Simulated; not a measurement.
Relaxed structure of (CH3)2NH on the (001) surface of WS2, one molecule per 77.7 Å² (the molecule's atoms stand last):

```xyz
37
Lattice="9.4716 0.0000 0.0000 -4.7358 8.2027 0.0000 0.0000 0.0000 22.7118" Properties=species:S:1:pos:R:3 pbc="T T T"
S     3.1572    1.8228    8.0000
S     1.5786    4.5570    8.0000
S     0.0000    7.2912    8.0000
S     6.3144    1.8228    8.0000
S     4.7358    4.5570    8.0000
S     3.1572    7.2912    8.0000
S     0.0000    1.8228    8.0000
S    -1.5786    4.5570    8.0000
S    -3.1572    7.2912    8.0000
W     1.5786    0.9114    9.5735
W     0.0001    3.6452    9.5745
W    -1.5799    6.3796    9.5806
W     4.7356    0.9117    9.5774
W     3.1571    3.6453    9.5746
W     1.5786    6.3798    9.5770
W     7.8932    0.9116    9.5774
W     6.3144    3.6465    9.5787
W     4.7372    6.3796    9.5807
S     3.1557    1.8226   11.1537
S     1.5786    4.5562   11.1537
S     0.0011    7.2917   11.1542
S     6.3144    1.8233   11.1551
S     4.7338    4.5545   11.1525
S     3.1561    7.2917   11.1542
S     0.0015    1.8226   11.1537
S    -1.5767    4.5544   11.1523
S    -3.1569    7.2956   11.1529
C    -1.9300    6.1902   14.3299
N    -3.1519    5.5890   13.8186
C    -4.3600    6.2202   14.3261
H    -1.8734    6.2164   15.4372
H    -1.8592    7.2268   13.9673
H    -1.0582    5.6441   13.9468
H    -3.1645    4.5878   14.0088
H    -4.4215    6.2436   15.4332
H    -5.2441    5.6993   13.9359
H    -4.4014    7.2598   13.9675
```

The calculation used an electronic-structure code, DFT PBE+D3(BJ), scalar-relativistic, plane waves, PAW. Cutoff 420 eV; k points 2×2×1 on the computed 37-atom cell (Γ-centred); Gaussian smearing, width 0.05 eV; no spin polarisation. A dipole correction removes the field between periodic images along c.

The slab and the molecular layer are also computed alone at these places.

Task: How does the adsorption energy per molecule split into interaction and deformation?

Result: E_ads = -0.417 eV: interaction of the rigid parts -0.429 eV, deformation of the slab +0.009 eV, deformation of the molecule with its lateral interactions +0.003 eV.

Task: How much charge moves across the plane at z = 12.49 Å, midway between slab and molecule?

Result: About 0.02 electrons a cell move down to the slab; half the integral of |Δρ| is 0.16 e.

Task: How does the density difference (whole less rigid parts, positive where electrons gather), summed over the plane, run along c?

Result: (z (Å), Δρ (e/Å)): (6.10, 0.000), (6.25, 0.000), (6.39, 0.000), (6.67, 0.000), (6.81, 0.000), (6.96, 0.000), (7.10, 0.000), (7.24, 0.000), (7.52, 0.000), (7.67, 0.000), (7.81, -0.001), (7.95, 0.000), (8.09, 0.000), (8.37, 0.000), (8.52, 0.000), (8.66, 0.000), (8.80, 0.000), (8.94, 0.001), (9.23, 0.001), (9.37, 0.003), (9.51, 0.005), (9.65, 0.006), (9.79, 0.004), (10.08, -0.004), (10.22, -0.006), (10.36, -0.007), (10.50, -0.005), (10.65, -0.003), (10.93, 0.004), (11.07, 0.005), (11.21, 0.003), (11.36, 0.001), (11.50, 0.002), (11.78, 0.015), (11.92, 0.025), (12.07, 0.032), (12.21, 0.037), (12.49, 0.035), (12.63, 0.030), (12.78, 0.022), (12.92, 0.013), (13.06, 0.002), (13.34, -0.020), (13.49, -0.027), (13.63, -0.019), (13.77, -0.001), (13.91, 0.003), (14.19, -0.020), (14.34, -0.021), (14.48, -0.019), (14.62, -0.014), (14.76, -0.010), (15.05, -0.006), (15.19, -0.006), (15.33, -0.008), (15.47, -0.010), (15.61, -0.010), (15.90, -0.009), (16.04, -0.007), (16.18, -0.006), (16.32, -0.005), (16.47, -0.004), (16.75, -0.002), (16.89, -0.002), (17.03, -0.001), (17.18, -0.001), (17.32, -0.001), (17.60, -0.001), (17.74, 0.000), (17.89, 0.000)

The reference crystal is a form of WS2, which isn't its usual structure.

Wall times, where recorded: PBE+D3(BJ) single point (3 runs, 10 to 37 atoms), 7.2 to 31 s each on 4 threads; PBE+D3(BJ) cell relaxation (3 atoms), 29 s on one thread; PBE+D3(BJ) relaxation (4 runs, 10 to 37 atoms), 29 s to 11 min each on 4 threads. They ran on various AMD EPYC, Arm Neoverse and Intel Xeon processors. Launch command of the longest: `dft run input.yaml --threads 4 --pin off --max-ram 10240MiB --backend cpu --events-out ev --progress --plain --runs-dir out`. The times give a sense of scale, and aren't a controlled comparison. The hosts were shared, so the times are rough. The program was a development build.
